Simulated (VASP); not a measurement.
Crystal: SrAs2Pd2.

```
CELL_PARAMETERS angstrom
-2.19903 2.19903 5.15455
2.19903 -2.19903 5.15455
2.19903 2.19903 -5.15455
ATOMIC_POSITIONS crystal
Sr 0.00000 0.00000 0.00000
As 0.62379 0.62379 0.00000
As 0.37621 0.37621 0.00000
Pd 0.75000 0.25000 0.50000
Pd 0.25000 0.75000 0.50000
```

The cell is a database's computed one.

```yaml
Program: VASP 6.6.1
Task: relaxation of cell and atoms
Functional: RPBE
Potentials_or_basis: VASP PAW PBE potentials, release 64 (Sr_sv, As, Pd)
Cutoff: 600 eV
k_mesh: 12 × 12 × 12
Occupations: methfessel-paxton, width 0.1 eV
Spin: no spin polarisation
```

At the start: pressure 4.6 GPa; volume 19.94 Å³/atom.

**Question.** How do energy, volume and symmetry change on relaxing?

**Answer.** Over 10 steps the energy falls by 15.0 meV/atom and the volume is 21.04 Å³/atom (+5.5 %); space group I4/mmm (No. 139, to 0.05 Å).

The path:
| step | energy change (eV) | largest force (eV/Å) | pressure (GPa) | volume (Å³) |
| --- | --- | --- | --- | --- |
| 1 | 0.0000 | 0.1236 | 4.64 | 99.70 |
| 2 | -0.0467 | 0.2792 | -2.29 | 108.27 |
| 3 | -0.0722 | 0.1484 | 0.05 | 104.92 |
| 4 | -0.0721 | 0.1531 | -0.05 | 105.02 |
| 5 | -0.0738 | 0.0911 | -0.07 | 105.17 |
| 6 | -0.0746 | 0.0097 | -0.07 | 105.37 |
| 7 | -0.0746 | 0.0130 | -0.10 | 105.37 |
| 8 | -0.0747 | 0.0016 | 0.09 | 105.15 |
| 9 | -0.0747 | 0.0019 | 0.10 | 105.15 |
| 10 | -0.0749 | 0.0020 | 0.05 | 105.21 |

Final structure:
```xyz
5
Lattice="-2.2402 2.2402 5.2412 2.2402 -2.2402 5.2412 2.2402 2.2402 -5.2412" Properties=species:S:1:pos:R:3 pbc="T T T"
Sr    2.2402    2.2402   -5.2412
As    0.0000    0.0000    6.5531
As    2.2402    2.2402   -1.3119
Pd    0.0000    2.2402    2.6206
Pd    2.2402    0.0000    2.6206
```

Caveat: the PAW data sets were made with another functional, which shifts forces and pressure a little.

The RPBE cell relaxation behind this (5 atoms in its input) needed 21 min of wall time on 2 MPI ranks of Intel Xeon 6975P-C (Granite Rapids). The command was `mpirun -np 2 vasp_std > vasp.out`. The host was shared, so the time is rough.
